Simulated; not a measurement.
# Sb₂O₅, space group C2/c: a dry run that shows the plan

Program: an electronic-structure code through its Python package.

Typed at the interpreter:
```pycon
>>> import warnings
>>> import dft as az
>>> SETTINGS = {
...     "k_length": 9,
...     "xc": "LDA",
...     "filling": "fixed",
...     "tolerance": 1e-09,
... }
>>> warnings.simplefilter("ignore", az.DeckWarning)
>>> crystal = (
...     az.Lattice.of([6.323, -2.391, 0.0], [6.323, 2.391, 0.0], [-1.304084, 0.0, 5.265618])
...     .atom("Sb", [0.89694, 0.37874, 0.27977])
...     .atom("Sb", [0.62126, 0.10306, 0.22023])
...     .atom("Sb", [0.10306, 0.62126, 0.72023])
...     .atom("Sb", [0.37874, 0.89694, 0.77977])
...     .atom("O", [0.2172, 0.377, 0.3752])
...     .atom("O", [0.623, 0.7828, 0.1248])
...     .atom("O", [0.7828, 0.623, 0.6248])
...     .atom("O", [0.377, 0.2172, 0.8752])
...     .atom("O", [0.9824, 0.8118, 0.051])
...     .atom("O", [0.1882, 0.0176, 0.449])
...     .atom("O", [0.0176, 0.1882, 0.949])
...     .atom("O", [0.8118, 0.9824, 0.551])
...     .atom("O", [0.5806, 0.4194, 0.25])
...     .atom("O", [0.4194, 0.5806, 0.75])
... )
>>> model = (
...     crystal.calculation()
...     .kpoints(length=SETTINGS["k_length"])
...     .functional(SETTINGS["xc"])
...     .occupations(SETTINGS["filling"])
...     .basis(10 * az.Ha)
...     .scf(tolerance=SETTINGS["tolerance"])
... )
>>> session = model.session()
>>> print("features:", ", ".join(session.active_features))
features: AnyPaw, Paw, LdaXc, StepOccupations
>>> print("SCF threshold (eV):", session.dr2_threshold)
SCF threshold (eV): 1e-09
>>> planned = session.plan(dry_run=True)
>>> told = planned.describe()
>>> for name in ("ecut_ev", "ecutrho_ev", "n_bands", "nominal_top_band", "n_pw_range", "fft_dense", "fft_smooth", "n_sym_ops", "cell_volume_ang3"):
...     print(f"{name:18s} {told[name]}")
...
ecut_ev            272.11386245988
ecutrho_ev         1088.45544983952
n_bands            74
nominal_top_band   60
n_pw_range         [1620, 1642]
fft_dense          [40, 40, 30]
fft_smooth         [40, 40, 30]
n_sym_ops          4
cell_volume_ang3   159.214311500148
>>> for notice in planned.prep()["deck_notices"]:
...     print("resolved:", notice["kind"])
...
resolved: cutoff_below_recommended
resolved: cutoff_auto_derived
resolved: fft_grid_basis_resolved
resolved: n_bands_auto_derived
resolved: mixing_algorithm_auto_resolved
resolved: check_enabled
```

 Fixed occupations are right only where the crystal has a gap.

The run behind this (14 atoms in its input) needed 0.5 s (wall time) on one thread of Intel Xeon Platinum 8488C (Sapphire Rapids). The host was shared, and the program was a development build.
